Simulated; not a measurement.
Crystal: EuCd.

```
Eu Cd
1.0
     3.91685    0.00000    0.00000
     0.00000    3.91685    0.00000
     0.00000    0.00000    3.91685
Eu Cd
1 1
Cartesian
  1.9584 1.9584 1.9584
  0.0000 0.0000 0.0000
```

The cell comes from a database or a generator and needn't be the stable form of this composition.

Base run:

```yaml
Program: an electronic-structure code
Functional: PBE
Potentials_or_basis: built-in PAW
Cutoff: "420 eV (not typed: the program's choice for these potentials)"
k_mesh: 7 × 7 × 7
Occupations: fermi-dirac, width 0.05 eV
Spin: collinear spin, ferromagnetic start
Starting_moments: "[7.0, 0.0] μB"
```

Its results: band gap on the k mesh none (metal or under the smearing width); pressure 0.6 GPa.

Question: The run is repeated on the same cell with these changes: spin from collinear spin, ferromagnetic start to no spin polarisation. What comes out?

Answer: Band gap on the k mesh none (metal or under the smearing width); pressure -2.6 GPa.

Caveats: without U or exact exchange the f levels are misplaced, which can close gaps and shift moments and volumes; spin-orbit coupling is left out, which moves the levels of the heavy elements (some runs).

Timing: of two timed runs behind this (PBE single point; inputs of 2 atoms), the shorter took 0.9 s of wall time and the longer 2 s, on 2 threads of Intel Xeon 6975P-C (Granite Rapids). The hosts were shared, and the program was a development build.
